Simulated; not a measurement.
GdGe (Cmcm): energy against the cell's spin moment

The geometry is a structure from the Materials Project, held fixed and not relaxed.

Functional, mesh and filling: PBE, 6×6×6 k mesh, Fermi–Dirac smearing of 0.03 eV. PAW means the program on its default frozen-core files; LAPW is all-electron LAPW. Site moments are integrated in spheres about the atoms, whose radii differ between the methods.

The reference run was typed so:

```yaml
crystal:
  lattice:
    - [2.1467476083, -5.4358715567, 0.0]
    - [2.1467476083, 5.4358715567, 0.0]
    - [0.0, 0.0, 4.00180246]
  atoms:
    - { symbol: Gd, position: [0.14087884, 0.85912116, 0.75], spin: 7.0 }
    - { symbol: Gd, position: [0.85912116, 0.14087884, 0.25], spin: 7.0 }
    - { symbol: Ge, position: [0.41955526, 0.58044474, 0.75] }
    - { symbol: Ge, position: [0.58044474, 0.41955526, 0.25] }
magnetization:
  spin_polarized: true
kpoints:
  mp_grid: { grid: [6, 6, 6] }
scf:
  occupations: { method: fermi_dirac, width: 0.03 }
hamiltonian:
  xc: pbe
  pseudopotentials: { kind: paw }
output:
  forces: true
  stress: true
  eigenvalues: true
  populations: true
  dos: { projected: true, de: 0.1, e_range: [-8, 5] }
  write_density: true
  write_potential: true
  elf: true
  volumetric_format: npy
```

Command: `dft run input.yaml --threads 2 --pin off --max-ram 6144MiB --backend cpu --events-out ev --progress --plain --runs-dir out`

The input for «total moment held at 21.92 μB» by PAW differs from it in these lines, output keys apart:

```diff
-    - { symbol: Gd, position: [0.14087884, 0.85912116, 0.75], spin: 7.0 }
-    - { symbol: Gd, position: [0.85912116, 0.14087884, 0.25], spin: 7.0 }
+    - { symbol: Gd, position: [0.14087884, 0.85912116, 0.75], spin: 10.96 }
+    - { symbol: Gd, position: [0.85912116, 0.14087884, 0.25], spin: 10.96 }
+  initial_magnetization: 21.92
+  spin_locking: { lock_magnetization: hard }
```

The input for «total moment held at 13.15 μB» by LAPW differs from it in these lines, output keys apart:

```diff
-    - { symbol: Gd, position: [0.14087884, 0.85912116, 0.75], spin: 7.0 }
-    - { symbol: Gd, position: [0.85912116, 0.14087884, 0.25], spin: 7.0 }
+    - { symbol: Gd, position: [0.14087884, 0.85912116, 0.75], spin: 6.575 }
+    - { symbol: Gd, position: [0.85912116, 0.14087884, 0.25], spin: 6.575 }
+  initial_magnetization: 13.15
+  spin_locking: { lock_magnetization: hard }
-  pseudopotentials: { kind: paw }
+  pseudopotentials: { kind: all_electron, lapw: { basis_error: 0.001 } }
```

The total moment M of the cell is held by giving each spin its own Fermi level. Half their difference over μB is the field that would hold M, so μB·B = dF/dM. Energies count from each method's free run. The held moment starts on the atoms that carry the free run's moments.

The free PAW run: Site moments (μB): Gd1 7.06, Gd2 7.06, Ge3 -0.03, Ge4 -0.03. Cell moment 14.61 μB.

| M (μB/cell) | ΔF PAW (meV/cell) | ΔF LAPW (meV/cell) | B, PAW (T) | largest site moment, PAW (μB) | pressure, PAW (GPa) |
| --- | --- | --- | --- | --- | --- |
| 13.15 | +199.3 | +197.5 | -4486 | 6.80 | 1.5 |
| 16.08 | +343.0 | +344.5 | +9832 | 7.32 | 1.6 |
| 18.27 | ? | – | ? | 7.62 | 5.6 |
| 21.92 | +9459.0 | – | +39859 | 8.02 | 16.3 |

What belongs in the row "18.27", column "B, PAW (T)"?

+24824.

What belongs in the row "18.27", column "ΔF PAW (meV/cell)"?

+2797.3.

Against an unpolarised PAW run, spin polarisation gains 3766.3 meV per atom; the pressure goes from 1.1 to 1.0 GPa.

Check μB·B = dF/dM between M = 18.27 and 21.92 μB with the PAW numbers.

ΔF/ΔM = +6661.7 meV / 3.65 = +1825.1 meV per μB, which is +31531 T with μB = 0.05788 meV/T. The mean of the two holding fields is +32341 T. The slope equals the mean of B over the step, so the two agree where B(M) is nearly straight between its ends, and here they lie within a tenth of each other.

Separate runs put a uniform field on the spins (g = 2):

```json
{"field (T)": "500", "M PAW (μB/cell)": "14.678", "M LAPW (μB/cell)": "14.677"}
{"field (T)": "1000", "M PAW (μB/cell)": "14.731", "M LAPW (μB/cell)": "14.729"}
```

Without U a semilocal functional puts the f levels too near the Fermi level, which can change moments and the order of magnetic states; site and cell moments are spin moments. Spin–orbit coupling is left out although heavy atoms are present. With open f shells a run can end in a state that isn't the lowest. These are results for the start and cell typed. The real compound can order otherwise, in a larger cell, or not at all, since semilocal functionals without spin fluctuations often overstate magnetism; near a collapse of the moment, mesh and smearing move it by tens of per cent. Left out because they would open the f shell, whose fillings are many: PAW, total moment held at 0 μB; PAW, total moment held at 4.82 μB; LAPW, total moment held at 4.82 μB; PAW, total moment held at 9.79 μB.

Timing: 13 timed runs behind this (inputs of 4 atoms) needed 19 s to 2.5 min of wall time each (median 32 s), on 2 threads of Arm Neoverse V1. The hosts were shared, so the times are rough. The program was a development build.
